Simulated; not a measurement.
Geometry optimisation: input, command and trajectory.

```yaml
crystal:
  lattice:
    - [-3.2534145482, 3.2534145482, 2.6530692846]
    - [3.2534145482, -3.2534145482, 2.6530692846]
    - [3.2534145482, 3.2534145482, -2.6530692846]
  atoms:
    - { symbol: Mn, position: [0.25, 0.25, 0.0], spin: 2.73 }
    - { symbol: Mn, position: [0.75, 0.75, 0.0], spin: 2.73 }
    - { symbol: Sn, position: [0.664296127, 0.164296127, 0.828592254] }
    - { symbol: Sn, position: [0.164296127, 0.335703873, 0.5] }
    - { symbol: Sn, position: [0.335703873, 0.835703873, 0.171407746] }
    - { symbol: Sn, position: [0.835703873, 0.664296127, 0.5] }
basis:
  ecutwfc: 420
kpoints:
  mp_grid: { grid: [8, 8, 8] }
hamiltonian:
  xc: pbe
scf:
  occupations: { method: gaussian, width: 0.1 }
output:
  forces: true
  stress: true
  eigenvalues: true
  populations: true
magnetization:
  spin_polarized: true
relax:
  adjacent_minimum: "off"
  f_tol: 0.01
  max_steps: 30
  cell: { stress_tol: 0.1, fix: [volume] }
```

```bash
dft run input.yaml --threads 1 --pin off --max-ram 2560MiB --backend cpu --events-out ev --progress --plain --runs-dir out
```

All numbers below come from DFT PBE, scalar-relativistic, plane waves, PAW.

The volume is held at 0.94 times that of the relaxed cell.

Of 4 frames 3 are shown, positions in Å and forces in eV/Å; the SCF threshold varies from step to step. Steps run on the plane waves of an earlier cell, with a Pulay correction in the pressure. The basis is chosen afresh for the last frame, the zero of the energies, and at times for earlier ones too; energy and pressure step there, also at an unchanged geometry. The mark taken_back stands on steps that the optimiser undid.

```xyz
6
Lattice="-3.2534 3.2534 2.6531 3.2534 -3.2534 2.6531 3.2534 3.2534 -2.6531" Properties=species:S:1:pos:R:3:forces:R:3 pbc="T T T" step=1 free_energy_over_end_meV_per_atom=0.09 pressure_GPa=5.31
Mn    0.0000    0.0000    1.3265    0.0000    0.0000    0.0000
Mn    0.0000    0.0000    3.9796    0.0000    0.0000    0.0000
Sn    1.0690    4.3225    0.0000   -0.0351   -0.0351    0.0000
Sn    2.1844    1.0690    0.0000    0.0351   -0.0351    0.0000
Sn    2.1844   -1.0690    2.6531    0.0351    0.0351    0.0000
Sn    1.0690    2.1844    2.6531   -0.0351    0.0351    0.0000
6
Lattice="-3.2505 3.2505 2.6579 3.2505 -3.2505 2.6579 3.2505 3.2505 -2.6579" Properties=species:S:1:pos:R:3:forces:R:3 pbc="T T T" step=2 free_energy_over_end_meV_per_atom=0.89 pressure_GPa=5.15 taken_back
Mn    0.0000    0.0000    1.3289    0.0000    0.0000    0.0000
Mn    0.0000    0.0000    3.9868    0.0000    0.0000    0.0000
Sn    1.0532    4.3037    0.0000    0.1152    0.1152    0.0000
Sn    2.1972    1.0532    0.0000   -0.1152    0.1152    0.0000
Sn    2.1972   -1.0532    2.6579   -0.1152   -0.1152    0.0000
Sn    1.0532    2.1972    2.6579    0.1152   -0.1152    0.0000
6
Lattice="-3.2522 3.2522 2.6551 3.2522 -3.2522 2.6551 3.2522 3.2522 -2.6551" Properties=species:S:1:pos:R:3:forces:R:3 pbc="T T T" step=4 free_energy_over_end_meV_per_atom=0.00 pressure_GPa=5.26
Mn    0.0000    0.0000    1.3275    0.0000    0.0000    0.0000
Mn    0.0000    0.0000    3.9826    0.0000    0.0000    0.0000
Sn    1.0652    4.3174    0.0000   -0.0011   -0.0011    0.0000
Sn    2.1869    1.0652    0.0000    0.0011   -0.0011    0.0000
Sn    2.1869   -1.0652    2.6551    0.0011    0.0011    0.0000
Sn    1.0652    2.1869    2.6551   -0.0011    0.0011    0.0000
```

Time: 2.9 min on 1 thread of Intel(R) Xeon(R) Platinum 8488C (Sapphire Rapids) (shared host), peak memory 0.83 GiB.

Only parallel moments were tried here.